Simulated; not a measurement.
## Which functional gives which lattice for LaMg?

Starting cell:

Space group Pmma (No. 51). a = 5.580 Å, b = 3.957 Å, c = 5.597 Å, α = 90.00°, β = 90.00°, γ = 90.00°
```json
{"atom": "La", "site": "2e", "symmetry": "mm2", "x": "0.7500", "y": "0.0000", "z": "0.7506"}
{"atom": "Mg", "site": "2f", "symmetry": "mm2", "x": "0.2500", "y": "0.5000", "z": "0.7497"}
```

Plane waves and PAW, scalar-relativistic (no spin–orbit coupling), 6×8×6 k-mesh. No spin polarisation. In the setting of the table the starting cell (space group Pmma) has 5.580 × 3.957 × 5.597 Å. Each functional was followed to zero pressure with shape and atoms relaxed, then fitted over four more volumes within ±4 % of it.

(1) Order the functionals by equilibrium volume, smallest first.
A. revPBE
B. PBE + D4
C. BLYP + D3(BJ)
D. PBE + D3(BJ)
E. r2SCAN + D4

(2) What are the cells and stiffnesses?

Answers

(1) C (28.73 Å³/atom), D (29.68 Å³/atom), B (30.25 Å³/atom), E (31.19 Å³/atom), A (32.08 Å³/atom).

(2) 
| functional | V0 (Å³/atom) | cell | B0 (GPa) | B′ from the pressures | gap on the mesh | cutoff (eV) |
| --- | --- | --- | --- | --- | --- | --- |
| PBE + D4 | 30.25 | 5.546 × 3.935 × 5.547 Å | 36 | 3.5 | zero (metallic on this mesh) | 420 |
| revPBE | 32.08 | 5.654 × 4.013 × 5.655 Å | 33 | 3.5 | zero (metallic on this mesh) | 420 |
| BLYP + D3(BJ) | 28.73 | 5.454 × 3.865 × 5.456 Å | 37 | – | zero (metallic on this mesh) | 420 |
| PBE + D3(BJ) | 29.68 | 5.511 × 3.910 × 5.512 Å | 37 | 3.5 | zero (metallic on this mesh) | 420 |
| r2SCAN + D4 | 31.19 | 5.600 × 3.978 × 5.600 Å | 35 | 3.2 | zero (metallic on this mesh) | 500 |

The volumes span 11.7 %, from BLYP + D3(BJ) to revPBE, and the stiffness falls as the cell grows. B′ is left blank where a third-order fit to these five points leaves it in doubt. Pairwise dispersion terms leave out the screening by a metal's electrons, and so tend to pull metals in too far.

Caveats: the structure was taken from the Materials Project database, whose cells are computed, and wasn't matched to a measured crystal.

Points behind the fit for revPBE:

```tsv
V (Å³/atom)	E − Emin (meV/atom)	P (GPa)
30.801	5.53	1.42
31.443	1.34	0.68
32.084	0.00	0.00
32.726	1.26	-0.62
33.368	4.91	-1.19
```

Cost: 30 of the runs behind this (inputs of 4 atoms) took 6.1 to 21 s of wall time each (median 8.4 s), on 4 threads of Intel Xeon Platinum 8488C (Sapphire Rapids). Launch command: `dft run input.yaml --threads 4 --pin off --max-ram 6144MiB --backend cpu --events-out ev --progress --plain --runs-dir out`. The hosts were shared, and the program was a development build.
